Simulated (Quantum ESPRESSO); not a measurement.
NbW:

```
W Nb
1.0
     1.61743   -2.27363    0.00000
     1.61743    2.27363    0.00000
     0.00000    0.00000    4.59849
W Nb
1 1
Cartesian
  1.6174 0.0000 2.2992
  0.0000 0.0000 0.0000
```

The cell comes from a database or a generator and needn't be the stable form of this composition.

| Quantity | Value |
| --- | --- |
| Program | Quantum ESPRESSO 7.5 |
| Task | phonons |
| Functional | PBEsol |
| Potentials or basis | GBRV 1.5 PBEsol |
| Cutoff | 762 eV |
| Density cutoff | 6095 eV |
| k mesh | 8 × 8 × 5 |
| Occupations | gaussian, width 0.2 eV |
| Spin | no spin polarisation |
| Mixing beta | 0.5 |
| Most SCF iterations | 120 |
| SCF threshold | 4e-10 Ry |

The cell and the atoms were relaxed first, to 16.47 Å³/atom (a = 2.764 Å, b = 2.764 Å, c = 4.561 Å, α = 90.00°, β = 90.00°, γ = 109.04°), and the response was taken there.

Question: Where do the zone-centre optical modes lie?

Answer: B3u at 165 cm⁻¹ (IR); B2u at 181 cm⁻¹ (IR); B1u at 236 cm⁻¹ (IR).

Optical modes at Γ, degenerate ones joined:
| cm⁻¹ | components | symmetry | active in |
| --- | --- | --- | --- |
| 165 | 1 | B3u | IR |
| 181 | 1 | B2u | IR |
| 236 | 1 | B1u | IR |

Caveat: the mesh is thin for the phonons of a metal.

Run time: the PBEsol phonon run behind this needed 11 min on one thread of Intel Xeon Platinum 8488C (Sapphire Rapids). The host was shared, so the time is rough.
